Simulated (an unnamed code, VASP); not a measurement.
# CdSe: VASP beside the unnamed code

```
CELL_PARAMETERS angstrom
0.00000 3.09841 3.09841
3.09841 0.00000 3.09841
3.09841 3.09841 0.00000
ATOMIC_POSITIONS crystal
Cd 0.00000 0.00000 0.00000
Se 0.75000 0.75000 0.75000
```

Alike in both runs: task single point; functional LDA; k mesh 10 × 10 × 10; occupations gaussian, width 0.02 eV; no spin polarisation.

|  | VASP | unnamed code |
| --- | --- | --- |
| version | VASP 6.6.1 | unnamed code |
| potentials or method | VASP PAW LDA potentials, release 64 (Cd, Se) | scalar-relativistic, plane waves, PAW |
| plane-wave cutoff (eV) | 520 | 420 |
| valence electrons in the cell | 18 | 36 |

VASP gave:

| Item | Value |
| --- | --- |
| gap on the k mesh at the Fermi level (eV) | 0.25 |
| least direct gap on the mesh (eV) | 0.25 |
| pressure (GPa) | -4.0 |

Q: Estimate the unnamed code's values.

A: gap on the k mesh at the Fermi level (eV): 0.22; least direct gap on the mesh (eV): 0.22; pressure (GPa): -4.3.

The two sets of potentials don't hold the same shells in valence.

How long it took:

- unnamed code: 32 s of wall time on 1 thread of an Arm Neoverse V2, started by `dft run input.yaml --threads 1 --pin off --max-ram 2560MiB --backend cpu --events-out ev --progress --plain --runs-dir out`.

Each time is that of a single run on a shared host, so it is rough. A time includes anything else that the run computed. The unnamed code was a development build. These times show the scale of the cost.
